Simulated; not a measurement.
## CsI: what symmetry allows forces and stress to be

```yaml
crystal:
  lattice:
    - [5.02824, -0.18709, 0.00000]
    - [-0.26523, 8.05371, 0.00000]
    - [0.00000, 0.00000, 5.33690]
  atoms:
    - { symbol: Cs, position: [0.00000, 0.00000, 0.24307] }
    - { symbol: Cs, position: [0.50000, 0.50000, 0.69976] }
    - { symbol: I, position: [0.00000, 0.50000, 0.33119] }
    - { symbol: I, position: [0.50000, 0.00000, 0.72599] }
```

Level of theory: DFT PBEsol, scalar-relativistic, plane waves, PAW.

Cutoff 420 eV; k points 4×4×4 on the computed 4-atom cell (Γ-centred); Gaussian smearing, width 0.02 eV; no spin polarisation.

This distorted cell has space group P2, with 2 operations.

**Question.** Without a calculation: in which directions can each atom feel a force?

**Answer.** A force must be left unchanged by every operation that keeps its atom in place, so it lies in the space that those operations leave fixed. Atoms that the group maps onto each other feel forces of one size.
```json
{"atom": "Cs1", "site symmetry": "2", "operations at the site": "2", "equivalent to atom": "1", "allowed force (Cartesian)": "along (0.00, 0.00, 1.00)"}
{"atom": "Cs2", "site symmetry": "2", "operations at the site": "2", "equivalent to atom": "2", "allowed force (Cartesian)": "along (0.00, 0.00, 1.00)"}
{"atom": "I3", "site symmetry": "2", "operations at the site": "2", "equivalent to atom": "3", "allowed force (Cartesian)": "along (0.00, 0.00, 1.00)"}
{"atom": "I4", "site symmetry": "2", "operations at the site": "2", "equivalent to atom": "4", "allowed force (Cartesian)": "along (0.00, 0.00, 1.00)"}
```

That leaves 4 independent force components of 12, tied by 1 condition that the forces sum to zero, so 3 remain. A relaxation in this cell that keeps the symmetry moves the atoms in these directions alone.

**Question.** And the stress tensor?

**Answer.** It must be invariant under the point group, which leaves 4 independent components: yz, xz vanish.

**Question.** Do the computed values obey this?

**Answer.** Yes. Forces (eV/Å):
```
Cs1  0.000  0.000 -0.151
Cs2  0.000  0.000  1.559
I3   0.000  0.000 -1.571
I4   0.000  0.000  0.163
```

Stress (GPa, compression positive, xx yy zz yz xz xy): 4.08 -0.75 2.51 0.00 0.00 -0.01. The program imposes the same operations on density, forces and stress, so this confirms the analysis and is no independent test of the calculation.

This rock-salt form isn't the usual stable structure of the compound.

Time and hardware: the PBEsol single point behind this (4 atoms in its input) took 35 s on one thread (processor not recorded). Command: `dft run input.yaml --threads 1 --pin off --max-ram 1331MiB --backend cpu --events-out ev --progress --plain --runs-dir out`. The program was a development build.
